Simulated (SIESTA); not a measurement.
Crystal: BAs.

```
CELL_PARAMETERS angstrom
0.00000 2.38850 2.38850
2.38850 0.00000 2.38850
2.38850 2.38850 0.00000
ATOMIC_POSITIONS crystal
As 0.75000 0.75000 0.75000
B 0.00000 0.00000 0.00000
```

Base run:

```yaml
Program: SIESTA 5.4.2
Functional: PBE
Potentials_or_basis: PseudoDojo 0.4 standard (PBE files)
Basis: TZDP (energy shift 0.002 Ry)
Grid_cutoff: 500 Ry
Energy_shift: 0.002 Ry
k_mesh: 10 × 10 × 10
Occupations: fermi-dirac, width 0.05 eV
Spin: no spin polarisation
```

Its results: band gap on the k mesh 1.43 eV, indirect (least direct gap 3.33 eV); pressure 4.9 GPa.

Q: The run is repeated on the same cell with these changes: functional from PBE to RPBE; basis from TZDP (energy shift 0.002 Ry) to DZP (energy shift 0.002 Ry). What comes out?

A: Band gap on the k mesh 1.53 eV, indirect (least direct gap 3.43 eV); pressure 9.1 GPa.

Several settings changed at once, so the effect can't be laid on one alone.

Caveats: semicore shells carry a single zeta, which can move pressures by several GPa and volumes by a few percent; the basis of atomic orbitals isn't converged, which shifts pressures, moduli and gaps; the potentials were made for another functional, which shifts forces and pressure (some runs); the run breaks the cell's symmetry a little (some runs).

Wall times with 2 atoms in the input: RPBE band structure, 56 s; PBE band structure, 2.2 min. They ran on one thread of Arm Neoverse V1. Launch command: `siesta < BAs.fdf > BAs.out 2>&1`. Each time covers all that its run computed. The hosts were shared with other jobs.
